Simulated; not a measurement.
Crystal: MnGaGe.

```
CELL_PARAMETERS angstrom
3.94596 0.00000 0.00000
0.00000 3.94596 0.00000
0.00000 0.00000 5.91088
ATOMIC_POSITIONS crystal
Ge 0.50000 0.00000 0.71905
Ge 0.00000 0.50000 0.28095
Ga 0.50000 0.00000 0.29623
Ga 0.00000 0.50000 0.70377
Mn 0.50000 0.50000 0.00000
Mn 0.00000 0.00000 0.00000
```

The cell is a database's computed one.

A run of the program on this cell left the log below. Logs are shortened: lines on timing, memory, paths and dates and some standing lists are left out, and cuts for length are marked.

```text
Warning: RAYON_NUM_THREADS=2 ignored (pool sized by the plan → 2); use --threads N
Engine: dft, aarch64-unknown-linux-gnu
Pseudopotentials: kind: paw
Pseudopotential: Ge, paw, valence charge 14, recommended cutoff 420 eV (normal), Ge.paw
Pseudopotential: Ga, paw, valence charge 13, recommended cutoff 420 eV (normal), Ga.paw
Pseudopotential: Mn, paw, valence charge 15, recommended cutoff 420 eV (normal), Mn.paw
Functional definition: PBEsol
  exchange = pbesol_x
  correlation = pbesol_c
Crystal: 6 atoms, lattice volume = 92.036 Å³
Basis set: ecut = 420 eV, 1803 PW (Γ), exchange–correlation on 54×54×80 points (8 copies of the dense FFT grid, shifted against one another)
Bands: 56, of which v1, the nominal top of the filled ones, is band 42 counted from 1 (41 counted from 0)
Symmetry: 16 space group operations
Space group: P4/nmm (ITA 129), of the structure as read, at distance tolerance 4.5e-5 Å
Magnetic group: BNS 129.411 (UNI 1071), of the structure as read, at distance tolerance 4.5e-5 Å
k-points: 30 of 245
[... 164 lines left out ...]
        0.001600       0.000000       0.000000
        0.000000       0.001600       0.000000
        0.000000       0.000000      -0.000723
  P = ⅓ Tr σ = 0.0008 GPa (0.008 kbar)
--- Band table (eV; the first three rows and the last of 60) ---
  k-point 0 ↑: bands = ["-65.3553", "-65.3249", "-34.3531", "-34.3531", "-34.2165", "-34.2165", "-34.1828", "-34.1490", "-10.2195", "-10.2125", "-10.2105", "-10.2049", "-10.1769", "-10.1769", "-10.1691", "-10.1691", "-10.1686", "-10.1630", "-0.6673", "-0.6255", "-0.5935", "-0.5880", "-0.5701", "-0.5701", "-0.5635", "-0.5462", "-0.5408", "-0.5408", "1.6324", "5.0861", "7.6342", "8.4277", "10.5829", "10.5829", "11.5022", "11.5220", "11.5220", "12.0602", "12.7664", "12.9638", "13.0790", "13.0790", "13.6515", "14.1760", "14.8734", "17.3394", "17.3394", "18.3144", "18.4774", "19.4209", "19.4209", "19.5458", "19.9921", "20.9233", "20.9233", "24.0719"]
  k-point 1 ↑: bands = ["-65.3553", "-65.3249", "-34.3531", "-34.3531", "-34.2165", "-34.2165", "-34.1828", "-34.1490", "-10.2189", "-10.2132", "-10.2101", "-10.2053", "-10.1769", "-10.1769", "-10.1690", "-10.1690", "-10.1681", "-10.1629", "-0.6599", "-0.6227", "-0.5962", "-0.5865", "-0.5701", "-0.5701", "-0.5651", "-0.5503", "-0.5407", "-0.5407", "1.8115", "4.3475", "8.1432", "8.9488", "10.3651", "10.3651", "11.5025", "11.5325", "11.9213", "11.9213", "12.6812", "13.0049", "13.0875", "13.0875", "13.6514", "14.8734", "14.9693", "16.4692", "16.4692", "17.8930", "18.0045", "19.0847", "19.6426", "20.3565", "20.3565", "21.3370", "21.3370", "23.9904"]
  k-point 2 ↑: bands = ["-65.3552", "-65.3249", "-34.3531", "-34.3531", "-34.2165", "-34.2165", "-34.1829", "-34.1490", "-10.2171", "-10.2149", "-10.2091", "-10.2062", "-10.1770", "-10.1770", "-10.1690", "-10.1690", "-10.1672", "-10.1629", "-0.6457", "-0.6161", "-0.6026", "-0.5833", "-0.5702", "-0.5702", "-0.5683", "-0.5595", "-0.5405", "-0.5405", "2.3397", "3.2515", "8.3744", "10.1473", "10.1473", "10.3004", "11.0843", "11.5028", "12.2913", "12.4908", "12.4908", "13.0753", "13.1673", "13.1673", "13.6513", "14.8734", "15.4090", "15.4090", "16.1247", "16.3961", "17.6010", "18.6798", "19.7286", "21.4846", "21.4846", "22.4450", "22.4450", "22.9215"]
  k-point 29 ↓: bands = ["-63.4536", "-63.4520", "-32.5219", "-32.5146", "-32.3469", "-32.3395", "-32.3359", "-32.3341", "-10.2296", "-10.2295", "-10.2123", "-10.2122", "-10.1887", "-10.1884", "-10.1818", "-10.1814", "-10.1718", "-10.1717", "-0.6863", "-0.6861", "-0.5824", "-0.5810", "-0.5615", "-0.5583", "-0.5570", "-0.5556", "-0.5519", "-0.5500", "5.2786", "5.5458", "7.4127", "7.7764", "8.8709", "9.5565", "9.7309", "10.2669", "12.1930", "12.2729", "13.0651", "13.1857", "14.5257", "14.6698", "15.1825", "15.2093", "16.2918", "16.3828", "17.1177", "17.3723", "19.2476", "20.0291", "20.0534", "20.9000", "22.8528", "23.1569", "23.7194", "24.4759"]
--- Relaxed structure (5 steps of the walk, 5 accepted, 1 SCFs on fresh bases) ---
  F+E_penalty+E_count = -23731.81796964 eV   max|allowed force component| = 7.057e-4 eV/Å   (the final SCF, on the basis selected at the relaxed cell)
  cell:  # Å, volume = 86.5684 Å³
    - [3.8794603760279225, 5.260057927183399e-35, 0.0]
    - [5.260057927183399e-35, 3.8794603760279225, 0.0]
    - [0.0, 0.0, 5.751970882111281]
  atoms:
    - { symbol: Ge, position: [0.49999999999999994, -7.467320363757618e-37, 0.7240004032810481] }
    - { symbol: Ge, position: [-2.006693398550482e-35, 0.49999999999999994, 0.2759995967189519] }
    - { symbol: Ga, position: [0.49999999999999994, -2.27197194046243e-36, 0.292976484225435] }
    - { symbol: Ga, position: [1.1972040952878194e-35, 0.49999999999999994, 0.7070235157745649] }
    - { symbol: Mn, position: [0.49999999999999994, 0.49999999999999994, 7.336990807703515e-20] }
    - { symbol: Mn, position: [7.810400042704219e-36, -2.1766444464570142e-36, 7.336990807703515e-20] }
```

**Question.** Write the input and the command behind it.

**Answer.** Relaxation of cell and atoms with PBEsol, collinear spin, ferromagnetic start. The files as run (others can give the same):

input.yaml
```yaml
crystal:
  lattice:
    - [3.945957, 0.0, 0.0]
    - [0.0, 3.945957, 0.0]
    - [0.0, 0.0, 5.910882]
  atoms:
    - { symbol: Ge, position: [0.5, 0.0, 0.719053] }
    - { symbol: Ge, position: [0.0, 0.5, 0.280947] }
    - { symbol: Ga, position: [0.5, 0.0, 0.296227] }
    - { symbol: Ga, position: [0.0, 0.5, 0.703773] }
    - { symbol: Mn, position: [0.5, 0.5, 0.0], spin: 4.0 }
    - { symbol: Mn, position: [0.0, 0.0, 0.0], spin: 4.0 }
hamiltonian:
  xc: pbesol
  pseudopotentials: { kind: paw }
magnetization:
  spin_polarized: true
kpoints:
  mp_grid: { grid: [7, 7, 5] }
scf:
  occupations: { method: fermi_dirac, width: 0.05 }
output:
  forces: true
  stress: true
  eigenvalues: true
relax:
  f_tol: 0.01
  max_steps: 40
  cell: { stress_tol: 0.05 }
```

Potentials or basis: built-in PAW.
Launch:
```console
$ dft run input.yaml --threads 2 --pin off --max-ram 5632MiB --backend cpu --events-out ev --progress --plain --runs-dir out
```

Caveat: the plane-wave basis is chosen anew once the cell has moved, so the energies of steps on either side of that aren't comparable; the PAW data sets come from PBE, with cores solved anew for the run's functional, which leaves a small shift of forces and pressure.
